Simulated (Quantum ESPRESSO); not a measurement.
The system is VO2.

```
V O
1.0
     5.43648    0.00000    0.00000
     0.00000    4.50496    0.00000
    -2.03680    0.00000    5.03763
V O
4 8
Direct
  0.24917 0.00422 0.24518
  0.75083 0.50422 0.25482
  0.75083 0.99578 0.75482
  0.24917 0.49578 0.74518
  0.40081 0.29863 0.10095
  0.59919 0.79863 0.39905
  0.59919 0.70137 0.89905
  0.40081 0.20137 0.60095
  0.10015 0.79831 0.90094
  0.89985 0.29831 0.59906
  0.89985 0.20169 0.09906
  0.10015 0.70169 0.40094
```

The cell is a database's computed one.

| Quantity | Value |
| --- | --- |
| Program | Quantum ESPRESSO 7.5 |
| Task | single point |
| Functional | PBE |
| Potentials or basis | SSSP 1.3 efficiency PBE |
| Cutoff | 748 eV |
| Density cutoff | 5987 eV |
| k mesh | 5 × 6 × 5 |
| Occupations | fermi-dirac, width 0.05 eV |
| Spin | collinear spin, ferromagnetic start |
| Starting moments | [2.0, 2.0, 2.0, 2.0, 0.0, 0.0, 0.0, 0.0, 0.0, 0.0, 0.0, 0.0] μB |

On this cell: pressure -8.6 GPa; largest force 0.312 eV/Å; net moment 4.00 μB per cell; site moments V +0.85; O -0.07 μB; band gap on the k mesh none (metal or under the smearing width).

The same run follows on a disturbed copy (atoms moved at random, drawn with an rms of 0.05 Å):

```
V O
1.0
     5.43648    0.00000    0.00000
     0.00000    4.50496    0.00000
    -2.03680    0.00000    5.03763
V O
4 8
Direct
  0.25418 0.01027 0.23954
  0.74849 0.49866 0.25330
  0.75389 0.99169 0.75785
  0.25267 0.50442 0.74081
  0.40249 0.29876 0.10916
  0.60489 0.79417 0.40714
  0.60401 0.69885 0.89434
  0.40526 0.21196 0.59830
  0.09587 0.80754 0.90423
  0.89330 0.30029 0.59618
  0.89645 0.20981 0.09706
  0.09664 0.70652 0.38695
```

Task: What does the disturbed cell give?

Result: The energy (extrapolated to zero smearing) moves by +12.8 meV/atom; pressure -7.8 GPa; largest force 1.030 eV/Å; net moment 4.00 μB per cell; site moments V +0.81, +0.76, +0.93; O -0.06, -0.07 μB; band gap on the k mesh none (metal or under the smearing width).

Forces in eV/Å, atoms in the order of the input:
```
V   -0.623 -0.442  0.566
V    0.518  0.045  0.744
V    0.214  0.466 -0.274
V   -0.091 -0.135 -0.836
O    0.525  0.629 -0.624
O   -0.327  0.541 -0.169
O   -0.785 -0.120  0.309
O   -0.255 -0.306  0.235
O    0.488 -0.220 -0.311
O    0.483  0.333 -0.259
O    0.180 -0.416 -0.155
O   -0.328 -0.373  0.775
```

Stress tensor (GPa, compression positive):
```
 -7.40   0.89  -8.22
  0.89  -2.00  -0.18
 -8.22  -0.18 -14.01
```

Caveats: semilocal functionals often make such compounds metallic where correlation or magnetic order opens a gap, which also shifts bond lengths.

Cost: of two timed runs behind this (PBE single point; inputs of 12 atoms), the shorter took 12 min of wall time and the longer 23 min, on 2 MPI ranks of Arm Neoverse V1. Launch command of the longer: `OMP_NUM_THREADS=1 mpirun -n 2 pw.x -nk 2 -in pw.in > pw.out`. The hosts were shared with other jobs, which can slow a run.
